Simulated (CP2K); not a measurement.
The system is SiC (Moissanite 3C).

```xyz
2
Lattice="3.0816 0.0000 0.0000 1.5408 2.6687 0.0000 1.5408 0.8896 2.5161" Properties=species:S:1:pos:R:3 pbc="T T T"
Si    0.0000    0.0000    0.0000
C     4.6224    2.6687    1.8871
```

Base run:

| Property | Result |
| --- | --- |
| Program | CP2K 2026.2 |
| Functional | LDA |
| Potentials or basis | POTENTIAL_UZH Si GTH-PBE-q4, C GTH-PBE-q4; TZVP-MOLOPT-PBE-GTH basis |
| Density cutoff | 9184 eV |
| k mesh | 10 × 10 × 10 |
| Occupations | fermi-dirac, width 0.05 eV |
| Spin | no spin polarisation |

Its results: band gap on the k mesh 1.41 eV, indirect (least direct gap 4.62 eV); pressure 1.8 GPa.

Task: The run is repeated on the same cell with these changes: functional from LDA to PBE. What comes out?

Result: Band gap on the k mesh 1.55 eV, indirect (least direct gap 4.73 eV); pressure 2.7 GPa.

PBE binds less tightly than LDA, so the same cell stands under more pressure.

Caveats: the basis of atomic orbitals isn't converged, which shifts pressures, moduli and gaps; the potentials were made for another functional, which shifts forces and pressure (some runs).

Wall time of the runs with 2 atoms in the input: LDA band structure, 44 s; PBE band structure, 45 s. They ran on one thread of Arm Neoverse V2. Launch command: `OMP_NUM_THREADS=1 cp2k.psmp -i sic_bands.inp -o sic_bands.out`. Each time covers all that its run computed. The hosts were shared with other jobs, which can slow a run.
